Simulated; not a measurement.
A run of the program is set up as follows.

Contents of input.yaml:

```yaml
crystal:
  lattice:
    - [2.8795009639, 0.0, 0.0]
    - [0.039072758, 2.8792794796, 0.0]
    - [0.0174953863, 0.0172449008, 5.1763391994]
  atoms:
    - { symbol: Cu, position: [0.0, 0.5, 0.0] }
    - { symbol: Cu, position: [0.5, 0.0, 0.5] }
    - { symbol: O, position: [0.99842397, 0.00167178, 0.7498871] }
    - { symbol: O, position: [0.00157603, 0.99832822, 0.2501129] }
hamiltonian:
  xc: pbesol
  pseudopotentials: { kind: paw }
  hubbard: { sites: [{ species: Cu, l: d, u_eff: 5.0 }] }
kpoints:
  mp_grid: { grid: [9, 9, 5] }
scf:
  occupations: { method: fermi_dirac, width: 0.05 }
output:
  forces: true
  stress: true
  eigenvalues: true
  write_density: true
  write_potential: true
  elf: true
  volumetric_format: npy
relax:
  f_tol: 0.01
  max_steps: 40
  cell: { stress_tol: 0.05 }
```

Potentials or basis: built-in PAW.

Launch:

```console
$ dft run input.yaml --threads 2 --pin off --max-ram 5632MiB --backend cpu --events-out ev --progress --plain --runs-dir out
```

Predict the relaxed volume.

10.84 Å³/atom.

Predict the relaxed cell.

a = 2.911 Å, b = 2.911 Å, c = 5.117 Å, α = 89.90°, β = 89.90°, γ = 89.75°.

Estimate the band gap on the k mesh.

none (metal or under the smearing width).

Eigenvalues of the final occupation matrices:
```csv
site,spin,trace,eigenvalues
site 1,1,4.75,0.80 0.97 0.99 0.99 1.00
site 2,1,4.75,0.80 0.97 0.99 0.99 1.00
```

Caveat: the pressure holds a Pulay correction of +0.7 GPa for the finite cutoff; the run has no spin polarisation; U without spin polarisation on a metal has little footing; the PAW data sets come from PBE, with cores solved anew for the run's functional, which leaves a small shift of forces and pressure.

Timing: the PBEsol+U cell relaxation behind this (4 atoms in its input) took 3.5 min of wall time on 2 threads of Intel Xeon at 2.5 GHz (Skylake/Cascade Lake), with a peak memory of 0.67 GiB. The host was shared with other jobs. The program was a development build.
